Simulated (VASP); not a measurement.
SbAs:

```
Sb As
1.0
     2.03271    1.17359    3.71659
    -2.03271    1.17359    3.71659
     0.00000   -2.34718    3.71659
Sb As
1 1
Direct
  0.77090 0.77090 0.77090
  0.22910 0.22910 0.22910
```

The cell is a database's computed one.

* Program: VASP 6.6.1
* Task: single point
* Functional: PBEsol
* Potentials or basis: VASP PAW PBE potentials, release 64 (Sb, As)
* Cutoff: 520 eV
* k mesh: 8 × 8 × 8
* Occupations: fermi-dirac, width 0.05 eV
* Spin: no spin polarisation

On this cell: pressure -1.5 GPa; largest force 0.155 eV/Å; band gap on the k mesh none (metal or under the smearing width).

The same run follows on a disturbed copy (atoms moved at random, drawn with an rms of 0.05 Å):

```
Sb As
1.0
     2.03271    1.17359    3.71659
    -2.03271    1.17359    3.71659
     0.00000   -2.34718    3.71659
Sb As
1 1
Direct
  0.77321 0.74806 0.78539
  0.22505 0.23383 0.22833
```

**Question.** What does the disturbed cell give?

**Answer.** The energy (extrapolated to zero smearing) moves by +6.8 meV/atom; pressure -1.8 GPa; largest force 0.356 eV/Å; band gap on the k mesh none (metal or under the smearing width).

Forces in eV/Å, atoms in the order of the input:
```
Sb  -0.272  0.215 -0.079
As   0.272 -0.215  0.079
```

Stress tensor (GPa, compression positive):
```
-0.94 -0.58  1.28
-0.58 -1.77 -1.04
 1.28 -1.04 -2.55
```

Caveats: the PAW data sets were made with another functional, which shifts forces and pressure a little.

Of two timed runs behind this (PBEsol single point; inputs of 2 atoms), the shorter took 40 s of wall time and the longer 2.5 min, on one MPI rank of Intel Xeon Platinum 8259CL (Skylake/Cascade Lake). Launch command: `mpirun -np 1 vasp_std > vasp.out`. The hosts were shared with other jobs, which can slow a run.
